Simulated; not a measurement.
**HfNCl: input, output and frames of a trajectory**

Computed with DFT PBE+D3(BJ), scalar-relativistic, plane waves, PAW. Settings: plane waves to 420 eV, k-mesh 2×2×1 (shifted by 0.5, 0.5, 0.0 steps), Fermi–Dirac smearing 0.1 eV. The mesh is coarse. Spin–orbit coupling is left out, which can shift energies with elements as heavy as these. No spin polarisation.

18 atoms, starting at 1.04 times the perfect crystal's volume (space group R-3m, the cell as given, not relaxed at this level); Langevin thermostat at 1200 K (friction 0.005 fs⁻¹), fixed cell; 76 steps of 1 fs. The run is short and not equilibrated.

The run converged.

Time: 88 s on 4 threads of Intel(R) Xeon(R) 6975P-C (Granite Rapids), on a shared host, peak memory 0.85 GiB.

Command:
```bash
dft run input.yaml --threads 4 --pin off --max-ram 5120MiB --backend cpu --events-out ev --progress --plain --runs-dir out
```

Input:
```yaml
crystal:
  lattice:
    - [0.0, -6.2552923723, 0.0]
    - [5.4172421025, -3.1276461861, 0.0]
    - [0.0, -2.0850974574, 9.6484768855]
  atoms:
    - { symbol: Hf, position: [0.7879031967, 0.6666666667, 0.63629041] }
    - { symbol: Hf, position: [0.4545698633, 0.3333333333, 0.63629041] }
    - { symbol: Hf, position: [0.12123653, 1.0, 0.63629041] }
    - { symbol: Hf, position: [0.5454301367, 0.6666666667, 0.36370959] }
    - { symbol: Hf, position: [0.2120968033, 0.3333333333, 0.36370959] }
    - { symbol: Hf, position: [0.87876347, 1.0, 0.36370959] }
    - { symbol: "N", position: [0.8632251267, 0.6666666667, 0.41032462] }
    - { symbol: "N", position: [0.5298917933, 0.3333333333, 0.41032462] }
    - { symbol: "N", position: [0.19655846, 1.0, 0.41032462] }
    - { symbol: "N", position: [0.4701082067, 0.6666666667, 0.58967538] }
    - { symbol: "N", position: [0.1367748733, 0.3333333333, 0.58967538] }
    - { symbol: "N", position: [0.80344154, 1.0, 0.58967538] }
    - { symbol: Cl, position: [0.0580681167, 0.6666666667, 0.82579565] }
    - { symbol: Cl, position: [0.7247347833, 0.3333333333, 0.82579565] }
    - { symbol: Cl, position: [0.39140145, 0.0, 0.82579565] }
    - { symbol: Cl, position: [0.2752652167, 0.6666666667, 0.17420435] }
    - { symbol: Cl, position: [0.9419318833, 0.3333333333, 0.17420435] }
    - { symbol: Cl, position: [0.60859855, 1.0, 0.17420435] }
basis:
  ecutwfc: 420
kpoints:
  mp_grid: { grid: [2, 2, 1], shift: [0.5, 0.5, 0.0] }
hamiltonian:
  xc: pbe
  dispersion: d3bj
scf:
  occupations: { method: fermi_dirac, width: 0.1034 }
  lower_state_search: "off"
  convergence: { dr2_threshold: 1.0e-07 }
output:
  forces: true
  stress: true
md:
  timestep: 1.0
  n_steps: 76
  ensemble: nvt_langevin
  temperature: 1200.0
  initial_velocities: maxwell_boltzmann
  seed: 10128
  friction: 0.005
```

Output (its end):
```
...
SCF converged after 7 iterations
Free energy (F): -103144.892088 eV
Harris-Foulkes:  -103144.892088 eV  (|F-HF|=2.76e-8)
Internal energy: -103144.892078 eV  (E = F + TS)
E sigma→0 (E₀):  -103144.892083 eV
Entropy (-TS):   -0.000009 eV (-0.001 meV/atom)
Fermi energy:    10.869358 eV
--- Per-component energies (eV) ---
  E_band       = -1053.823653
  E_kinetic    = 4287.502628
  E_local      = -64977.149460  (includes V_loc(G=0)·N_el)
  E_nonlocal   = -7014.629944
  E_hartree    = 30495.594268
  E_xc         = -2805.771555
  E_vxc        = -2790.821917  (∫ρ·V_xc dr)
  E_paw        = -46282.359147  (= ΣΔE_a)
  E_vpaw       = 8450.087633  (= ΣTr[D̂ρ^β])
  E_aug_tail   = 0.001119  (compensation charges beyond the density's cutoff)
  E_ewald      = -16843.542443
  E_disp       = -4.537545  (pairwise vdW)
  E_smearing   = -0.000009  (= −TS)
  E_closure    = 0.000000  (closes the sum)
  Σ components = -103144.892088   (vs F -103144.892088, Δ=0.00e0)
--- Forces (eV/Å), atoms counted from 1 ---
  atom   1  Hf     0.46258703    -0.44362338     0.55880430
  atom   2  Hf     0.37129197     0.27855655    -0.45522855
  atom   3  Hf    -0.19769614     0.06273930    -0.06240719
  atom   4  Hf     0.46582019    -0.80866979    -2.98833675
  atom   5  Hf     0.13219380     1.44121165     1.01672472
  atom   6  Hf    -0.97573229    -1.35288360    -1.37488859
  atom   7  N      0.03470908     0.36409407    -1.45648837
  atom   8  N      0.02384615     0.50393749     0.94838029
  atom   9  N     -0.48030645    -1.68062435    -0.20192451
  atom  10  N      0.39709060     1.80164919     3.01979217
  atom  11  N     -0.79302618    -0.73285793     1.25730078
  atom  12  N      0.62367221     0.83753255     0.33873452
  atom  13  Cl    -0.93898117    -0.66850876    -0.21376178
  atom  14  Cl     0.43941329    -0.01346254    -0.26219255
  atom  15  Cl     0.37839503     0.72041060    -0.14321893
  atom  16  Cl    -0.49983823    -0.71745053     0.33836303
  atom  17  Cl     0.02122082     0.00457386     0.35082774
  atom  18  Cl     0.53536122     0.40336767    -0.67015707
  max |Σ_I F_I| component: 3.23e-4 eV/Å
--- Stress (GPa, compression-positive) ---
       -2.751094      -0.097931       0.727062
       -0.097931      -0.478729       1.586405
        0.727062       1.586405       1.611756
  P = ⅓ Tr σ = -0.5394 GPa (-5.394 kbar)
--- MD trajectory: 76 steps, t = 0.0 → 76.0 fs ---
  final state: T = 682.7 K   F+E_penalty+E_count = -103144.89208784 eV   E_kin = 1.588447 eV
```

Frames along the run (Å, eV/Å; dE is the potential energy from the first frame):

```xyz
18
Lattice="0.000 -6.255 0.000 5.417 -3.128 0.000 0.000 -2.085 9.648" Properties=species:S:1:pos:R:3:forces:R:3 pbc="T T T" time_fs=0.00 dE_eV=0.0000 T_K=1133
Hf    3.611   -8.340    6.139    0.015    0.002   -0.206
Hf    1.806   -5.213    6.139    0.015    0.002   -0.206
Hf    5.417   -5.213    6.139    0.015    0.002   -0.206
Hf    3.611   -6.255    3.509   -0.015   -0.002    0.206
Hf    1.806   -3.128    3.509   -0.015   -0.002    0.206
Hf    5.417   -9.383    3.509   -0.015   -0.002    0.206
N     3.611   -8.340    3.959    0.000    0.005    0.006
N     1.806   -5.213    3.959    0.000    0.005    0.006
N     5.417   -5.213    3.959    0.000    0.005    0.006
N     3.611   -6.255    5.689    0.000   -0.005   -0.006
N     1.806   -3.128    5.689    0.000   -0.005   -0.006
N     5.417   -9.383    5.689    0.000   -0.005   -0.006
Cl    3.611   -4.170    7.968   -0.002    0.015   -0.195
Cl    1.806   -7.298    7.968   -0.002    0.015   -0.195
Cl    0.000   -4.170    7.968   -0.002    0.015   -0.195
Cl    3.611   -4.170    1.681    0.002   -0.015    0.195
Cl    1.806   -7.298    1.681    0.002   -0.015    0.195
Cl    5.417   -7.298    1.681    0.002   -0.015    0.195
18
Lattice="0.000 -6.255 0.000 5.417 -3.128 0.000 0.000 -2.085 9.648" Properties=species:S:1:pos:R:3:forces:R:3 pbc="T T T" time_fs=7.00 dE_eV=0.5557 T_K=802
Hf    3.602   -8.347    6.133   -0.126   -0.385   -0.962
Hf    1.808   -5.224    6.165   -0.630   -0.097   -1.054
Hf    5.423   -5.206    6.138   -0.028   -0.907   -0.808
Hf    3.615   -6.255    3.530   -0.145    0.829   -0.408
Hf    1.820   -3.112    3.501    0.094   -0.204   -0.558
Hf    5.428   -9.393    3.516   -0.131    0.488   -0.381
N     3.604   -8.266    3.943    0.227   -1.032    0.827
N     1.729   -5.157    3.946    0.991   -1.228    0.023
N     5.523   -5.187    3.921   -1.787   -0.559    0.528
N     3.548   -6.262    5.655    0.984    0.375    0.469
N     1.757   -3.212    5.614    0.993    1.286    1.561
N     5.426   -9.478    5.659   -0.458    1.498    0.507
Cl    3.667   -4.133    7.937   -0.281   -0.109   -0.017
Cl    1.799   -7.278    7.935    0.059   -0.251    0.018
Cl   -0.039   -4.199    7.933    0.041    0.061   -0.068
Cl    3.633   -4.092    1.650   -0.074   -0.324    0.406
Cl    1.787   -7.353    1.664    0.120    0.350    0.106
Cl    5.345   -7.336    1.724    0.152    0.210   -0.189
18
Lattice="0.000 -6.255 0.000 5.417 -3.128 0.000 0.000 -2.085 9.648" Properties=species:S:1:pos:R:3:forces:R:3 pbc="T T T" time_fs=14.00 dE_eV=1.1661 T_K=455
Hf    3.593   -8.354    6.129   -0.128   -0.449   -1.206
Hf    1.816   -5.236    6.184   -1.095    0.086   -1.512
Hf    5.429   -5.204    6.135   -0.094   -1.342   -0.978
Hf    3.616   -6.256    3.553   -0.183    1.163   -0.970
Hf    1.841   -3.098    3.491   -0.193   -0.520   -0.727
Hf    5.440   -9.400    3.530   -0.519    0.584   -0.786
N     3.593   -8.239    3.950    0.333   -1.474    1.051
N     1.678   -5.148    3.944    1.776   -1.232    0.088
N     5.555   -5.179    3.914   -2.156   -0.832    0.620
N     3.520   -6.263    5.631    1.315    0.497    0.980
N     1.729   -3.239    5.591    1.454    1.445    2.073
N     5.415   -9.515    5.648   -0.406    2.208    0.700
Cl    3.731   -4.093    7.913   -0.602   -0.313    0.203
Cl    1.793   -7.267    7.911    0.117   -0.359    0.228
Cl   -0.078   -4.225    7.911    0.144    0.163    0.048
Cl    3.657   -4.033    1.628   -0.194   -0.521    0.533
Cl    1.766   -7.397    1.654    0.185    0.532    0.052
Cl    5.308   -7.359    1.756    0.246    0.363   -0.398
18
Lattice="0.000 -6.255 0.000 5.417 -3.128 0.000 0.000 -2.085 9.648" Properties=species:S:1:pos:R:3:forces:R:3 pbc="T T T" time_fs=21.00 dE_eV=0.9961 T_K=520
Hf    3.587   -8.361    6.124   -0.035   -0.283   -0.827
Hf    1.820   -5.253    6.197   -1.127    0.631   -1.560
Hf    5.431   -5.209    6.133   -0.088   -1.046   -0.852
Hf    3.611   -6.256    3.573   -0.037    0.946   -0.925
Hf    1.859   -3.089    3.480   -0.589   -0.755   -0.153
Hf    5.453   -9.399    3.546   -0.915    0.336   -0.722
N     3.588   -8.251    3.982    0.367   -1.133    0.495
N     1.690   -5.178    3.951    1.928   -0.489    0.130
N     5.533   -5.197    3.929   -1.614   -0.668    0.468
N     3.539   -6.246    5.650    1.067    0.380    0.808
N     1.759   -3.202    5.632    1.054    0.544    1.349
N     5.394   -9.489    5.672    0.072    1.628    0.239
Cl    3.786   -4.056    7.901   -0.826   -0.572    0.456
Cl    1.798   -7.280    7.886    0.100   -0.252    0.453
Cl   -0.116   -4.257    7.898    0.377    0.372    0.204
Cl    3.678   -3.989    1.594   -0.309   -0.605    0.720
Cl    1.743   -7.421    1.651    0.215    0.538    0.111
Cl    5.280   -7.375    1.775    0.358    0.430   -0.393
18
Lattice="0.000 -6.255 0.000 5.417 -3.128 0.000 0.000 -2.085 9.648" Properties=species:S:1:pos:R:3:forces:R:3 pbc="T T T" time_fs=28.00 dE_eV=0.8157 T_K=627
Hf    3.581   -8.373    6.117    0.388    0.232    0.228
Hf    1.816   -5.278    6.199   -0.736    1.168   -1.105
Hf    5.437   -5.220    6.133    0.064   -0.475   -0.518
Hf    3.606   -6.253    3.595    0.223    0.317   -0.515
Hf    1.872   -3.089    3.470   -0.785   -0.801    0.512
Hf    5.459   -9.390    3.562   -0.901   -0.022   -0.440
N     3.595   -8.296    4.043    0.229   -0.288   -0.835
N     1.755   -5.217    3.966    1.146    0.159   -0.126
N     5.470   -5.234    3.949   -0.382   -0.087    0.243
N     3.587   -6.212    5.704    0.454   -0.159    0.076
N     1.830   -3.169    5.699   -0.419   -0.327    0.175
N     5.394   -9.431    5.701    0.604    0.307   -0.455
Cl    3.818   -4.030    7.884   -0.831   -0.805    0.727
Cl    1.816   -7.297    7.875   -0.001   -0.105    0.589
Cl   -0.143   -4.299    7.882    0.668    0.651    0.445
Cl    3.703   -3.956    1.565   -0.435   -0.627    0.893
Cl    1.729   -7.434    1.638    0.209    0.429    0.358
Cl    5.253   -7.390    1.785    0.505    0.431   -0.254
18
Lattice="0.000 -6.255 0.000 5.417 -3.128 0.000 0.000 -2.085 9.648" Properties=species:S:1:pos:R:3:forces:R:3 pbc="T T T" time_fs=35.00 dE_eV=1.2825 T_K=520
Hf    3.577   -8.385    6.108    1.144    0.933    1.307
Hf    1.809   -5.302    6.203   -0.067    1.643   -0.537
Hf    5.450   -5.234    6.128    0.290    0.071    0.083
Hf    3.606   -6.254    3.615    0.586   -0.443   -0.284
Hf    1.886   -3.095    3.462   -0.963   -0.866    0.745
Hf    5.469   -9.381    3.577   -0.783   -0.356   -0.447
N     3.583   -8.342    4.074    0.327    0.368   -1.679
N     1.843   -5.256    3.955   -0.176    0.870   -0.093
N     5.404   -5.287    3.989    1.108    0.796   -0.259
N     3.641   -6.167    5.783   -0.524   -1.104   -0.800
N     1.891   -3.155    5.779   -1.995   -1.221   -0.928
N     5.418   -9.368    5.688    0.630   -0.784   -0.684
Cl    3.829   -4.011    7.867   -0.640   -0.909    0.893
Cl    1.820   -7.332    7.872   -0.067    0.144    0.627
Cl   -0.153   -4.345    7.882    0.866    0.806    0.584
Cl    3.731   -3.932    1.541   -0.524   -0.648    1.020
Cl    1.721   -7.438    1.626    0.145    0.257    0.591
Cl    5.230   -7.404    1.794    0.643    0.444   -0.138
18
Lattice="0.000 -6.255 0.000 5.417 -3.128 0.000 0.000 -2.085 9.648" Properties=species:S:1:pos:R:3:forces:R:3 pbc="T T T" time_fs=41.00 dE_eV=1.6233 T_K=337
Hf    3.576   -8.393    6.111    1.238    0.867    1.199
Hf    1.804   -5.319    6.204    0.590    1.976   -0.174
Hf    5.465   -5.247    6.125    0.491    0.363    0.382
Hf    3.610   -6.257    3.632    0.873   -0.796   -0.466
Hf    1.889   -3.104    3.453   -1.029   -0.837    0.548
Hf    5.477   -9.373    3.590   -0.597   -0.503   -0.922
N     3.578   -8.365    4.056    0.385    0.517   -0.962
N     1.897   -5.244    3.923   -0.912    0.898    0.262
N     5.388   -5.316    3.997    1.585    1.269   -0.316
N     3.683   -6.150    5.841   -1.438   -1.697   -1.373
N     1.884   -3.170    5.826   -1.741   -1.180   -1.311
N     5.466   -9.348    5.667   -0.104   -1.039   -0.578
Cl    3.839   -4.000    7.866   -0.513   -0.875    0.864
Cl    1.816   -7.356    7.878   -0.019    0.266    0.608
Cl   -0.154   -4.369    7.880    0.922    0.777    0.672
Cl    3.754   -3.915    1.535   -0.561   -0.689    1.005
Cl    1.718   -7.433    1.621    0.123    0.186    0.674
Cl    5.223   -7.414    1.799    0.708    0.499   -0.113
18
Lattice="0.000 -6.255 0.000 5.417 -3.128 0.000 0.000 -2.085 9.648" Properties=species:S:1:pos:R:3:forces:R:3 pbc="T T T" time_fs=48.00 dE_eV=1.5940 T_K=410
Hf    3.576   -8.403    6.111    0.720    0.344    0.659
Hf    1.804   -5.330    6.206    0.885    2.135    0.100
Hf    5.480   -5.262    6.124    0.004    0.269    0.266
Hf    3.617   -6.264    3.649    0.863   -0.573   -0.752
Hf    1.893   -3.124    3.441   -1.091   -0.487    0.245
Hf    5.486   -9.368    3.607   -0.311   -0.579   -1.765
N     3.592   -8.375    4.007    0.164    0.302    0.461
N     1.929   -5.192    3.896   -0.986    0.170    0.424
N     5.399   -5.315    3.988    1.258    1.193   -0.005
N     3.663   -6.176    5.857   -0.783   -1.742   -1.500
N     1.824   -3.224    5.837   -0.222   -0.069   -1.237
N     5.526   -9.355    5.639   -1.142   -1.093   -0.036
Cl    3.858   -4.003    7.872   -0.493   -0.780    0.661
Cl    1.804   -7.366    7.890    0.076    0.156    0.515
Cl   -0.142   -4.387    7.876    0.750    0.719    0.670
Cl    3.780   -3.899    1.543   -0.605   -0.755    0.858
Cl    1.722   -7.422    1.622    0.125    0.178    0.681
Cl    5.219   -7.420    1.817    0.791    0.612   -0.245
18
Lattice="0.000 -6.255 0.000 5.417 -3.128 0.000 0.000 -2.085 9.648" Properties=species:S:1:pos:R:3:forces:R:3 pbc="T T T" time_fs=55.00 dE_eV=1.4928 T_K=542
Hf    3.576   -8.419    6.114    0.401    0.021    0.074
Hf    1.801   -5.330    6.207    0.762    1.663    0.002
Hf    5.493   -5.278    6.123   -0.591    0.092   -0.019
Hf    3.626   -6.270    3.663    0.709    0.042   -1.015
Hf    1.899   -3.150    3.422   -1.037    0.502    0.083
Hf    5.493   -9.365    3.622   -0.220   -0.526   -2.709
N     3.610   -8.365    3.976   -0.144   -0.154    1.290
N     1.915   -5.137    3.872   -0.189   -1.195    0.629
N     5.438   -5.261    3.988    0.282    0.210    0.079
N     3.620   -6.257    5.824    0.113   -0.881   -1.064
N     1.769   -3.273    5.797    0.865    0.730   -0.726
N     5.556   -9.392    5.606   -1.338   -0.611    1.211
Cl    3.880   -4.022    7.889   -0.599   -0.739    0.387
Cl    1.793   -7.379    7.909    0.146    0.039    0.364
Cl   -0.117   -4.396    7.875    0.553    0.649    0.585
Cl    3.814   -3.880    1.565   -0.662   -0.860    0.652
Cl    1.751   -7.420    1.624    0.107    0.244    0.597
Cl    5.222   -7.412    1.840    0.840    0.771   -0.419
18
Lattice="0.000 -6.255 0.000 5.417 -3.128 0.000 0.000 -2.085 9.648" Properties=species:S:1:pos:R:3:forces:R:3 pbc="T T T" time_fs=62.00 dE_eV=1.4624 T_K=611
Hf    3.580   -8.436    6.124    0.348   -0.388   -0.241
Hf    1.800   -5.326    6.209    0.491    0.942   -0.365
Hf    5.499   -5.294    6.119   -0.837    0.093   -0.179
Hf    3.638   -6.274    3.679    0.674    0.075   -1.586
Hf    1.896   -3.180    3.406   -0.624    1.466    0.236
Hf    5.498   -9.358    3.632   -0.304   -0.525   -2.909
N     3.642   -8.365    4.000   -0.652   -0.586    0.884
N     1.902   -5.136    3.853    0.249   -1.623    0.998
N     5.470   -5.193    3.992   -0.338   -1.015    0.008
N     3.597   -6.361    5.752    0.257    0.678    0.235
N     1.747   -3.279    5.738    1.188    0.474   -0.182
N     5.545   -9.442    5.610   -0.625    0.287    1.952
Cl    3.887   -4.062    7.910   -0.758   -0.755    0.163
Cl    1.775   -7.393    7.931    0.262    0.034    0.203
Cl   -0.087   -4.405    7.897    0.443    0.621    0.388
Cl    3.829   -3.871    1.586   -0.687   -0.875    0.506
Cl    1.781   -7.415    1.635    0.118    0.225    0.498
Cl    5.247   -7.405    1.871    0.797    0.873   -0.608
18
Lattice="0.000 -6.255 0.000 5.417 -3.128 0.000 0.000 -2.085 9.648" Properties=species:S:1:pos:R:3:forces:R:3 pbc="T T T" time_fs=69.00 dE_eV=1.5516 T_K=627
Hf    3.588   -8.454    6.130    0.385   -0.968    0.026
Hf    1.803   -5.323    6.206    0.250    0.405   -0.620
Hf    5.500   -5.309    6.115   -0.532    0.001   -0.276
Hf    3.654   -6.276    3.695    0.631   -0.423   -2.518
Hf    1.891   -3.211    3.391   -0.174    1.713    0.601
Hf    5.501   -9.350    3.634   -0.581   -0.763   -2.261
N     3.650   -8.409    4.055   -0.593   -0.349   -0.409
N     1.905   -5.189    3.849    0.221   -0.903    1.229
N     5.493   -5.147    3.986   -0.572   -1.823    0.130
N     3.590   -6.455    5.675    0.273    2.267    1.938
N     1.784   -3.268    5.664    0.315   -0.091    0.541
N     5.504   -9.482    5.652    0.346    0.954    1.533
Cl    3.888   -4.109    7.940   -0.888   -0.809   -0.031
Cl    1.767   -7.406    7.958    0.335    0.030   -0.021
Cl   -0.054   -4.415    7.934    0.430    0.674    0.090
Cl    3.823   -3.883    1.605   -0.619   -0.794    0.396
Cl    1.817   -7.404    1.659    0.105    0.140    0.369
Cl    5.274   -7.388    1.898    0.668    0.738   -0.717
18
Lattice="0.000 -6.255 0.000 5.417 -3.128 0.000 0.000 -2.085 9.648" Properties=species:S:1:pos:R:3:forces:R:3 pbc="T T T" time_fs=76.00 dE_eV=1.5743 T_K=683
Hf    3.592   -8.481    6.135    0.463   -0.444    0.559
Hf    1.802   -5.322    6.195    0.371    0.279   -0.455
Hf    5.499   -5.322    6.116   -0.198    0.063   -0.062
Hf    3.675   -6.282    3.704    0.466   -0.809   -2.988
Hf    1.882   -3.239    3.383    0.132    1.441    1.017
Hf    5.504   -9.344    3.635   -0.976   -1.353   -1.375
N     3.630   -8.472    4.098    0.035    0.364   -1.456
N     1.907   -5.277    3.886    0.024    0.504    0.948
N     5.503   -5.139    4.011   -0.480   -1.681   -0.202
N     3.598   -6.455    5.638    0.397    1.802    3.020
N     1.836   -3.252    5.596   -0.793   -0.733    1.257
N     5.478   -9.484    5.726    0.624    0.838    0.339
Cl    3.874   -4.168    7.971   -0.939   -0.669   -0.214
Cl    1.755   -7.421    7.988    0.439   -0.013   -0.262
Cl   -0.022   -4.417    7.970    0.378    0.720   -0.143
Cl    3.807   -3.909    1.628   -0.500   -0.717    0.338
Cl    1.855   -7.385    1.674    0.021    0.005    0.351
Cl    5.303   -7.356    1.902    0.535    0.403   -0.670
```